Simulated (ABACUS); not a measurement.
# BaGaGeH (P3m1) in ABACUS: equation of state

Aim: energy against volume of BaGaGeH in PBE, for its equilibrium volume and stiffness.

All numbers are computed with ABACUS 3.10.1; they aren't measurements. Logs are shortened: lines on timing, memory, paths and dates and some standing lists are left out, and cuts for length are marked.

## Step 1: Starting point

It takes space group P3m1 (No. 156, trigonal). Conventional cell: a = 4.334 Å, b = 4.334 Å, c = 5.189 Å, α = 90.00°, β = 90.00°, γ = 120.00°. Around Ba (site symmetry 3m) lie 3 H at 2.59 Å. Ge (site symmetry 3m) has 3 Ga at 2.56 Å as nearest neighbours. Around Ga (site symmetry 3m) lie 1 H at 1.71 Å. H (site symmetry 3m) is surrounded by 1 Ga at 1.71 Å.

## Step 2: Equation of state, PBE, 19.84 Å³/atom (volume scaled by 0.94)

Contents of INPUT:

```
INPUT_PARAMETERS
suffix              BaGaGeH
calculation         scf
basis_type          pw
pseudo_dir          ./
symmetry            1
dft_functional      pbe
ecutwfc             81
pseudo_rcut         10
nspin               1
nbands              23
ks_solver           dav
smearing_method     fd
smearing_sigma      0.00367493
scf_thr             1e-08
scf_nmax            100
mixing_type         broyden
mixing_beta         0.7
cal_force           1
cal_stress          1
kpar                4
```

Contents of STRU:

```
ATOMIC_SPECIES
Ba 137.3270 Ba.upf
Ge 72.6300 Ge.upf
Ga 69.7230 Ga.upf
H 1.0080 H.upf

LATTICE_CONSTANT
1.8897261246

LATTICE_VECTORS
4.2459180296 0.0000000000 0.0000000000
-2.1229590148 3.6770728761 0.0000000000
0.0000000000 0.0000000000 5.0835621112

ATOMIC_POSITIONS
Direct

Ba
0.0
1
0.0000000000 0.0000000000 0.0000000000 1 1 1

Ge
0.0
1
0.3333333333 0.6666666667 0.4437000000 1 1 1

Ga
0.0
1
0.6666666667 0.3333333333 0.5432000000 1 1 1

H
0.0
1
0.6666666667 0.3333333333 0.8730000000 1 1 1
```

Contents of KPT:

```
K_POINTS
0
Gamma
7 7 5 0 0 0
```

Potentials or basis: PseudoDojo NC SR 0.4.1 PBE standard, plane waves.

Command:

```
> OMP_NUM_THREADS=1 mpirun -np 4 abacus > log
```

running log:

```text
ABACUS v3.10.1

               Atomic-orbital Based Ab-initio Computation at UStc

 ------------------------------------------------------------------------------------

 READING GENERAL INFORMATION
                           global_out_dir = OUT.BaGaGeH/
                           global_in_card = INPUT
                               pseudo_dir = ./
                              orbital_dir =
                                    DSIZE = 4
                                    GSIZE = 1

 READING UNITCELL INFORMATION
                                    ntype = 4
                  lattice constant (Bohr) = 1.88973
              lattice constant (Angstrom) = 1

 READING ATOM TYPE 1
                               atom label = Ba
                      L=0, number of zeta = 1
                      L=1, number of zeta = 1
                      L=2, number of zeta = 1
             number of atom for this type = 1

 READING ATOM TYPE 2
                               atom label = Ge
                      L=0, number of zeta = 1
                      L=1, number of zeta = 1
                      L=2, number of zeta = 1
             number of atom for this type = 1

 READING ATOM TYPE 3
                               atom label = Ga
                      L=0, number of zeta = 1
                      L=1, number of zeta = 1
                      L=2, number of zeta = 1
             number of atom for this type = 1

 READING ATOM TYPE 4
                               atom label = H
                      L=0, number of zeta = 1
                      L=1, number of zeta = 1
                      L=2, number of zeta = 1
             number of atom for this type = 1

                        TOTAL ATOM NUMBER = 4
DIRECT COORDINATES
    atom                   x                   y                   z     mag                  vx                  vy                  vz
taud_Ba1            0.0000000000        0.0000000000        0.0000000000  0.0000        0.0000000000        0.0000000000        0.0000000000
taud_Ge1            0.3333333333        0.6666666667        0.4437000000  0.0000        0.0000000000        0.0000000000        0.0000000000
taud_Ga1            0.6666666667        0.3333333333        0.5432000000  0.0000        0.0000000000        0.0000000000        0.0000000000
taud_H1            0.6666666667        0.3333333333        0.8730000000  0.0000        0.0000000000        0.0000000000        0.0000000000

                          Volume (Bohr^3) = 535.598
                             Volume (A^3) = 79.3673

 Lattice vectors: (Cartesian coordinate: in unit of a_0)
             +4.24592                  +0                  +0
             -2.12296            +3.67707                  +0
                   +0                  +0            +5.08356
 Reciprocal vectors: (Cartesian coordinate: in unit of 2 pi/a_0)
             +0.23552           +0.135978                  -0
                   -0           +0.271955                  -0
                   +0                  -0           +0.196712
 The esolver type has been set to : ksdft_pw

                PAO radial cut off (Bohr) = 10

 Read in pseudopotential file is Ba.upf
                     pseudopotential type = NC
          exchange-correlation functional = PBE
                 nonlocal core correction = 1
                        valence electrons = 10
                                     lmax = 2
                           number of zeta = 3
                     number of projectors = 6
                           L of projector = 0
[... 5 lines left out ...]
                PAO radial cut off (Bohr) = 10

 Read in pseudopotential file is Ge.upf
                     pseudopotential type = NC
          exchange-correlation functional = PBE
                 nonlocal core correction = 1
                        valence electrons = 14
                                     lmax = 2
                           number of zeta = 3
                     number of projectors = 6
                           L of projector = 0
[... 5 lines left out ...]
                PAO radial cut off (Bohr) = 10

 Read in pseudopotential file is Ga.upf
                     pseudopotential type = NC
          exchange-correlation functional = PBE
                 nonlocal core correction = 1
                        valence electrons = 13
                                     lmax = 2
                           number of zeta = 3
                     number of projectors = 6
                           L of projector = 0
[... 5 lines left out ...]
                PAO radial cut off (Bohr) = 10

 Read in pseudopotential file is H.upf
                     pseudopotential type = NC
          exchange-correlation functional = PBE
                 nonlocal core correction = 0
                        valence electrons = 1
                                     lmax = 1
                           number of zeta = 1
                     number of projectors = 3
                           L of projector = 0
                           L of projector = 0
                           L of projector = 1
     initial pseudo atomic orbital number = 24

 SETUP THE ELECTRONS NUMBER
[... 100 lines left out ...]
(for reciprocal lattice: )
                             BRAVAIS TYPE = 4
                     BRAVAIS LATTICE NAME = 04. Hexagonal cell
                                    ibrav = 4
                       right hand lattice = 1
(for k-lattice: )
                             BRAVAIS TYPE = 4
                     BRAVAIS LATTICE NAME = 04. Hexagonal cell
                                    ibrav = 4
                       right hand lattice = 1
                        ROTATION MATRICES = 24
                               nkstot_ibz = 32
K-POINTS REDUCTION ACCORDING TO SYMMETRY
     IBZ    DIRECT_X    DIRECT_Y    DIRECT_Z  WEIGHT  ibz2bz
       1  0.00000000  0.00000000  0.00000000  0.0041       0
       2 -0.14285714  0.14285714  0.00000000  0.0245       1
       3 -0.28571429  0.28571429  0.00000000  0.0245       2
       4 -0.42857143  0.42857143  0.00000000  0.0245       3
       5 -0.14285714  0.28571429  0.00000000  0.0245       8
       6 -0.28571429  0.42857143  0.00000000  0.0490       9
[... 22 lines left out ...]
      29 -0.28571429  0.42857143  0.40000000  0.0490     107
      30  0.42857143  0.42857143  0.40000000  0.0490     108
[... 2 further k points ...]

                               nkstot now = 32
[... K-POINTS DIRECT COORDINATES: 32 rows ...]

           k-point number in this process = 8
       minimum distributed K point number = 8
[... stars of the k points ...]

[... K-POINTS CARTESIAN COORDINATES: 8 rows ...]

[... K-POINTS DIRECT COORDINATES: 8 rows ...]

 SETUP PLANE WAVES FOR WAVE FUNCTIONS
     energy cutoff for wavefunc (unit:Ry) = 81
              fft grid for wave functions = [ 45, 45, 60 ]
                    number of plane waves = 8189
                         number of sticks = 421

 PARALLEL PW FOR WAVE FUNCTIONS
     PROC   COLUMNS(POT)             PW
        1            421           8189
 --------------- sum -------------------
        1            421           8189

 SETUP NONLOCAL PSEUDOPOTENTIALS IN PLANE WAVE BASIS
 Ba non-local projectors:
 projector 1 L=0
 projector 2 L=0
 projector 3 L=1
 projector 4 L=1
 projector 5 L=2
 projector 6 L=2
 Ge non-local projectors:
 projector 1 L=0
 projector 2 L=0
 projector 3 L=1
 projector 4 L=1
 projector 5 L=2
 projector 6 L=2
 Ga non-local projectors:
 projector 1 L=0
 projector 2 L=0
 projector 3 L=1
 projector 4 L=1
 projector 5 L=2
 projector 6 L=2
 H non-local projectors:
 projector 1 L=0
 projector 2 L=0
 projector 3 L=1
      TOTAL NUMBER OF NONLOCAL PROJECTORS = 59

 Init Non-Local PseudoPotential table :
 Init Non-Local-Pseudopotential done.

                                     npwx = 6605

 Make real space PAO into reciprocal space.
       max mesh points in Pseudopotential = 1001
     dq(describe PAO in reciprocal space) = 0.01
                                    max q = 1084

 number of pseudo atomic orbitals for Ba is 3
WARNING: norm of atomic wavefunction # 3 of atomic type Ba is 0.995853, renormalized

 number of pseudo atomic orbitals for Ge is 3
WARNING: norm of atomic wavefunction # 3 of atomic type Ge is 0.999795, renormalized
[... 5 lines left out ...]
 number of pseudo atomic orbitals for H is 1
WARNING: norm of atomic wavefunction # 1 of atomic type H is 0.999995, renormalized

 -------------------------------------------
 SELF-CONSISTENT
 -------------------------------------------
                                 init_chg = atomic

 PW ALGORITHM --------------- ION=   1  ELEC=   1--------------------------------

 Notice: Threshold on eigenvalues was too large.
 hsover_error=0.38 > DRHO=0.116571
 Origin diag ethr = 0.01
 New diag ethr = 0.000306765

 Density error is 0.117802083892
                          Error Threshold = 0.000306764764301
----------------------------------------------------------
     Energy           Rydberg                 eV
----------------------------------------------------------
 E_KohnSham     -389.0537348602      -5293.3476222802
 E_Harris       -390.3902316152      -5311.5315935061
 E_Fermi        0.7514186375         10.2235750529
----------------------------------------------------------
[... 63 lines left out ...]
 Density error is 7.67804003473e-09
                          Error Threshold = 3.25951120441e-10
----------------------------------------------------------
     Energy           Rydberg                 eV
----------------------------------------------------------
 E_KohnSham     -389.0724527335      -5293.6022920108
 E_KS(sigma->0) -389.0724514837      -5293.6022750064
 E_Harris       -389.0722693652      -5293.5997971570
 E_band         -12.8063717718       -174.2396268027
 E_one_elec     -184.6596637156      -2512.4236172958
 E_Hartree      119.7703528075       1629.5592496519
 E_xc           -99.7617692596       -1357.3285044920
 E_Ewald        -224.4213700661      -3053.4093858661
 E_entropy(-TS) -0.0000024996        -0.0000340089
 E_descf        0.0000000000         0.0000000000
 E_exx          0.0000000000         0.0000000000
 E_Fermi        0.7543502500         10.2634616877
----------------------------------------------------------

 charge density convergence is achieved
 final etot is -5293.602292 eV
 EFERMI = 10.263461688 eV

 STATE ENERGY(eV) AND OCCUPATIONS    NSPIN == 1
 1/8 kpoint (Cartesian) = 0.0000 0.0000 0.0000 (6543 pws)
       1       -17.3507     0.00816327
       2       -13.7127     0.00816327
       3       -13.7127     0.00816327
       4       -13.6281     0.00816327
       5       -13.6281     0.00816327
       6       -13.6082     0.00816327
[... 140 lines left out ...]
      22        13.1533    7.77237e-27
      23        14.3585    2.64489e-37

[... levels at 2 further k points ...]

------------------------------------------------------------------------------------------
 TOTAL-FORCE (eV/Angstrom)
------------------------------------------------------------------------------------------
                       Ba1         0.0000000000         0.0000000000        -0.0777230369
                       Ge1         0.0000000000         0.0000000000        -0.0098178609
                       Ga1         0.0000000000         0.0000000000        -0.2382397732
                        H1         0.0000000000         0.0000000000         0.3257806710
------------------------------------------------------------------------------------------

----------------------------------------------------------------
 TOTAL-STRESS (KBAR)
----------------------------------------------------------------
        56.9725461640         0.0000000000         0.0000000000
         0.0000000000        56.9725461616         0.0000000000
         0.0000000000        -0.0000000000        47.8534501356
----------------------------------------------------------------
 TOTAL-PRESSURE: 53.932847 KBAR

 --------------------------------------------
 !FINAL_ETOT_IS -5293.6022920108189282 eV
 --------------------------------------------
```

It took 17 s on 4 MPI ranks of AMD EPYC 7R43 (Zen 3), shared host; peak memory 0.6 GiB.

What came out:

```
Free energy            : -5293.6023 eV
Pressure               : 5.4 GPa
Largest force          : 0.326 eV/Å
Band gap on the k mesh : 0.73 eV, indirect (least direct gap 0.80 eV)
```

Caveat: this release of the barium file is off; spin-orbit coupling is left out, which moves the levels of the heavy elements; an odd mesh through Γ misses points on the zone boundary, where band edges often lie.

## Step 3: Equation of state, PBE, 20.26 Å³/atom (volume scaled by 0.96)

INPUT is that of step 2.

STRU: that of step 2 with these lines changed.

```diff
@@ -10,5 +10,5 @@
 LATTICE_VECTORS
-4.2459180296 0.0000000000 0.0000000000
--2.1229590148 3.6770728761 0.0000000000
-0.0000000000 0.0000000000 5.0835621112
+4.2758198460 0.0000000000 0.0000000000
+-2.1379099230 3.7029686087 0.0000000000
+0.0000000000 0.0000000000 5.1193630239
```

KPT is that of step 2.

Potentials or basis: PseudoDojo NC SR 0.4.1 PBE standard, plane waves.

Command:

```
> OMP_NUM_THREADS=1 mpirun -np 4 abacus > log
```

Wall time 17 s (4 MPI ranks of AMD EPYC 7R43 (Zen 3), shared host); peak memory 0.6 GiB.

The run converged. Its results:

| Item | Value |
| --- | --- |
| Free energy | -5293.6517 eV |
| Pressure | 4.0 GPa |
| Largest force | 0.273 eV/Å |
| Band gap on the k mesh | 0.70 eV, direct |

Caveat: this release of the barium file is off; spin-orbit coupling is left out, which moves the levels of the heavy elements; an odd mesh through Γ misses points on the zone boundary, where band edges often lie.

## Step 4: Equation of state, PBE, 20.69 Å³/atom (volume scaled by 0.98)

INPUT is that of step 3.

STRU: that of step 3 with these lines changed.

```diff
@@ -10,5 +10,5 @@
 LATTICE_VECTORS
-4.2758198460 0.0000000000 0.0000000000
--2.1379099230 3.7029686087 0.0000000000
-0.0000000000 0.0000000000 5.1193630239
+4.3053091906 0.0000000000 0.0000000000
+-2.1526545953 3.7285071302 0.0000000000
+0.0000000000 0.0000000000 5.1546700915
```

KPT is that of step 3.

Command:

```
> OMP_NUM_THREADS=1 mpirun -np 4 abacus > log
```

Wall time 17 s (4 MPI ranks of AMD EPYC 7R43 (Zen 3), shared host); peak memory 0.6 GiB.

The run converged. Its results:

| Quantity | Value |
| --- | --- |
| Free energy | -5293.6873 eV |
| Pressure | 2.7 GPa |
| Largest force | 0.225 eV/Å |
| Band gap on the k mesh | 0.61 eV, direct |

Caveat: this release of the barium file is off; spin-orbit coupling is left out, which moves the levels of the heavy elements; an odd mesh through Γ misses points on the zone boundary, where band edges often lie.

## Step 5: Equation of state, PBE, 21.11 Å³/atom

INPUT is that of step 4.

STRU: that of step 4 with these lines changed.

```diff
@@ -10,5 +10,5 @@
 LATTICE_VECTORS
-4.3053091906 0.0000000000 0.0000000000
--2.1526545953 3.7285071302 0.0000000000
-0.0000000000 0.0000000000 5.1546700915
+4.3344000000 0.0000000000 0.0000000000
+-2.1672000000 3.7537005102 0.0000000000
+0.0000000000 0.0000000000 5.1895000000
```

KPT is that of step 4.

Command:

```
> OMP_NUM_THREADS=1 mpirun -np 4 abacus > log
```

Wall time 18 s (4 MPI ranks of AMD EPYC 7R43 (Zen 3), shared host); peak memory 0.64 GiB.

It converged, with:

* Free energy: -5293.7103 eV
* Pressure: 1.6 GPa
* Largest force: 0.183 eV/Å
* Band gap on the k mesh: 0.53 eV, direct

Caveat: this release of the barium file is off; spin-orbit coupling is left out, which moves the levels of the heavy elements; an odd mesh through Γ misses points on the zone boundary, where band edges often lie.

## Step 6: Equation of state, PBE, 21.53 Å³/atom (volume scaled by 1.02)

INPUT is that of step 5.

STRU: that of step 5 with these lines changed.

```diff
@@ -10,5 +10,5 @@
 LATTICE_VECTORS
-4.3344000000 0.0000000000 0.0000000000
--2.1672000000 3.7537005102 0.0000000000
-0.0000000000 0.0000000000 5.1895000000
+4.3631054723 0.0000000000 0.0000000000
+-2.1815527362 3.7785601785 0.0000000000
+0.0000000000 0.0000000000 5.2238685513
```

KPT is that of step 5.

Potentials or basis: PseudoDojo NC SR 0.4.1 PBE standard, plane waves.

Command:

```
> OMP_NUM_THREADS=1 mpirun -np 4 abacus > log
```

It took 17 s on 4 MPI ranks of AMD EPYC 7R43 (Zen 3), shared host; peak memory 0.64 GiB.

The run converged. Its results:

| Item | Value |
| --- | --- |
| Free energy | -5293.7222 eV |
| Pressure | 0.6 GPa |
| Largest force | 0.142 eV/Å |
| Band gap on the k mesh | 0.46 eV, direct |

Caveat: this release of the barium file is off; spin-orbit coupling is left out, which moves the levels of the heavy elements; an odd mesh through Γ misses points on the zone boundary, where band edges often lie.

## Step 7: Equation of state, PBE, 21.95 Å³/atom (volume scaled by 1.04)

INPUT is that of step 6.

STRU: that of step 6 with these lines changed.

```diff
@@ -10,5 +10,5 @@
 LATTICE_VECTORS
-4.3631054723 0.0000000000 0.0000000000
--2.1815527362 3.7785601785 0.0000000000
-0.0000000000 0.0000000000 5.2238685513
+4.3914381199 0.0000000000 0.0000000000
+-2.1957190600 3.8030969710 0.0000000000
+0.0000000000 0.0000000000 5.2577907261
```

KPT is that of step 6.

Command:

```
> OMP_NUM_THREADS=1 mpirun -np 4 abacus > log
```

Wall time 18 s (4 MPI ranks of AMD EPYC 7R43 (Zen 3), shared host); peak memory 0.64 GiB.

Results (log left out):

```yaml
Free_energy: -5293.7241 eV
Pressure: -0.3 GPa
Largest_force: 0.106 eV/Å
Band_gap_on_the_k_mesh: 0.40 eV, direct
```

Caveat: this release of the barium file is off; spin-orbit coupling is left out, which moves the levels of the heavy elements; an odd mesh through Γ misses points on the zone boundary, where band edges often lie.

## Step 8: Equation of state, PBE, 22.37 Å³/atom (volume scaled by 1.06)

INPUT is that of step 7.

STRU: that of step 7 with these lines changed.

```diff
@@ -10,5 +10,5 @@
 LATTICE_VECTORS
-4.3914381199 0.0000000000 0.0000000000
--2.1957190600 3.8030969710 0.0000000000
-0.0000000000 0.0000000000 5.2577907261
+4.4194098175 0.0000000000 0.0000000000
+-2.2097049088 3.8273211717 0.0000000000
+0.0000000000 0.0000000000 5.2912807420
```

KPT is that of step 7.

Command:

```
> OMP_NUM_THREADS=1 mpirun -np 4 abacus > log
```

Run time: 18 s. Hardware: 4 MPI ranks of AMD EPYC 7R43 (Zen 3), shared host; peak memory 0.64 GiB.

Results (log left out):

* Free energy: -5293.7170 eV
* Pressure: -1.1 GPa
* Largest force: 0.072 eV/Å
* Band gap on the k mesh: 0.35 eV, direct

Caveat: this release of the barium file is off; spin-orbit coupling is left out, which moves the levels of the heavy elements; an odd mesh through Γ misses points on the zone boundary, where band edges often lie.

## Step 9: Equation of state, PBE

Potentials or basis: PseudoDojo NC SR 0.4.1 PBE standard, plane waves.

This step only gathers the single runs of the series.

What came out:

- Equilibrium volume: 21.83 Å³/atom
- Bulk modulus at fixed shape and positions: 45 GPa
- Pressure derivative of the bulk modulus: 4.6

Energy against volume, from the lowest point:
| volume (Å³/atom) | energy (meV/atom) |
| --- | --- |
| 19.842 | 30.46 |
| 20.264 | 18.10 |
| 20.686 | 9.21 |
| 21.108 | 3.45 |
| 21.531 | 0.47 |
| 21.953 | 0.00 |
| 22.375 | 1.77 |

Caveat: this release of the barium file is off; the cell was scaled at fixed shape and fractional positions, which overstates the stiffness of a crystal with free parameters, most of all of layers and chains. The run has no spin-orbit coupling, so splittings on Ba are missing.
